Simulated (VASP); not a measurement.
SnAs:

```
Sn As
1.0
     0.00000    2.84050    2.84050
     2.84050    0.00000    2.84050
     2.84050    2.84050    0.00000
Sn As
1 1
Direct
  0.00000 0.00000 0.00000
  0.50000 0.50000 0.50000
```

- Program: VASP 6.6.1
- Task: relaxation of cell and atoms
- Functional: r2SCAN
- Potentials or basis: VASP PAW PBE potentials, release 64 (Sn_d, As)
- Cutoff: 600 eV
- k mesh: 12 × 12 × 12
- Occupations: methfessel-paxton, width 0.1 eV
- Spin: no spin polarisation

At the start: pressure 2.9 GPa; volume 22.92 Å³/atom.

Problem. Where does the relaxation end?

Solution. Over 3 steps the energy falls by 7.2 meV/atom and the volume is 23.75 Å³/atom (+3.6 %); space group Fm-3m (No. 225, to 0.05 Å).

Step by step:
```csv
step,energy change (eV),largest force (eV/Å),pressure (GPa),volume (Å³)
1,0.0000,0.0000,2.89,45.84
2,-0.0086,0.0000,-1.62,48.64
3,-0.0144,0.0000,0.01,47.51
```

Final structure:
```yaml
crystal:
  lattice:
    - [0.00000, 2.87455, 2.87455]
    - [2.87455, 0.00000, 2.87455]
    - [2.87455, 2.87455, 0.00000]
  atoms:
    - { symbol: Sn, position: [0.00000, 0.00000, 0.00000] }
    - { symbol: As, position: [0.50000, 0.50000, 0.50000] }
```

Caveat: the PAW data sets were made with another functional, which shifts forces and pressure a little.

Cost: the r2SCAN cell relaxation behind this (2 atoms in its input) needed 2.5 min of wall time on one MPI rank of Intel Xeon 6975P-C (Granite Rapids). Launch command: `mpirun -np 1 vasp_std > vasp.out`. The host was shared with other jobs, which can slow a run.
